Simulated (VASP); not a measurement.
Runs of VASP 6.6.1 on GaAs. Symmetry: P6_3mc, No. 186, hexagonal system. Conventional cell: a = 3.994 Å, b = 3.994 Å, c = 6.586 Å, α = 90.00°, β = 90.00°, γ = 120.00°. Ga (site symmetry 3m) has 4 As at 2.45 to 2.46 Å as nearest neighbours. As (site symmetry 3m) is surrounded by 4 Ga at 2.45 to 2.46 Å. Measurements of this composition are mostly on another form, of space group No. 216.

```tsv
level	k mesh	smearing	mesh quality	gap on the mesh (eV)	pressure (GPa)	largest force (eV/Å)
PBEsol	3 × 2 × 5	tetrahedron	coarse	(a)	1.1	0.13
PBE	9 × 9 × 4	fermi-dirac 0.029 eV	not flagged	0.47	2.9	0.01
PBE	9 × 9 × 4	gaussian 0.1 eV	not flagged	0.47	2.9	0.01
PBE	6 × 6 × 2	gaussian 0.1 eV	coarse	0.47	2.9	0.02
```

Alike in all rows: task single point; potentials or basis VASP PAW PBE potentials, release 64 (Ga_d, As); no spin polarisation; cell as given; cutoff (eV) 520.

**Question.** Estimate the missing entries.

**Answer.** (a) 0.38.

Caveats: some runs use coarse meshes; an odd mesh through Γ misses points on the zone boundary, where band edges often lie (some runs); the PAW data sets were made with another functional, which shifts forces and pressure a little (some runs).

A k mesh can miss the band edges, and the runs leave out spin-orbit coupling on As, Ga.

Wall-clock times with 4 atoms in the input: PBEsol single point, 19 s; PBE single point (3 runs), 23 to 48 s each. They ran on one MPI rank of Intel Xeon 6975P-C (Granite Rapids). Launch command: `mpirun -np 1 vasp_std > vasp.out`. The times give a sense of scale, and aren't a controlled comparison. The hosts were shared with other jobs.
